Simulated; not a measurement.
## Li₆Br₃N: Coordination and ⁸¹Br quadrupole coupling

Cell: a computed structure from the Materials Project (it need not be an observed phase), taken as it stands.

Space group P2_1/c (No. 14); a = 6.1895, b = 6.3138, c = 10.8452 Å, β = 124.44°.

| site | Wyckoff | site symmetry | x | y | z |
| --- | --- | --- | --- | --- | --- |
| Li1 | 4e | 1 | 0.2989 | 0.4294 | 0.6974 |
| Li2 | 4e | 1 | 0.2152 | 0.8311 | 0.9645 |
| Li6 | 4e | 1 | 0.9140 | 0.7658 | 0.0785 |
| Br13 | 4e | 1 | 0.2495 | 0.4794 | 0.2575 |
| Br17 | 2d | -1 | 0.5000 | 0.5000 | 0.0000 |
| N | 2a | -1 | 0.0000 | 0.5000 | 0.5000 |

One atom of each set is listed.

Level of theory: DFT, r2SCAN, plane waves and PAW, scalar-relativistic, 500 eV cutoff, Γ-centred 6×5×3 k-points, Fermi–Dirac smearing 0.02 eV.

Q(⁸¹Br) = 257.9 mb.

Task: Rank these Br sites by |C_Q|, smallest first.
A. Br13: 7 Li at 2.61–3.18 Å; also 1 Li at 3.54 Å
B. Br17: 6 Li at 2.62–2.81 Å

Result: B (11.0 MHz, η = 0.72), A (14.5 MHz, η = 0.86).

Like point charges on the first shell alone (each adding as 1/d³) would put Br17 above Br13: the covalent part of each bond and the atoms beyond the first shell count as well.

Time and hardware: the run behind this (20 atoms in its input) took 3.7 min of wall time on one thread of Arm Neoverse N1. Launch command: `dft run input.yaml --threads 1 --pin off --max-ram 2560MiB --backend cpu --events-out ev --progress --plain --runs-dir out`. The host was shared, so the time is rough. The program was a development build.
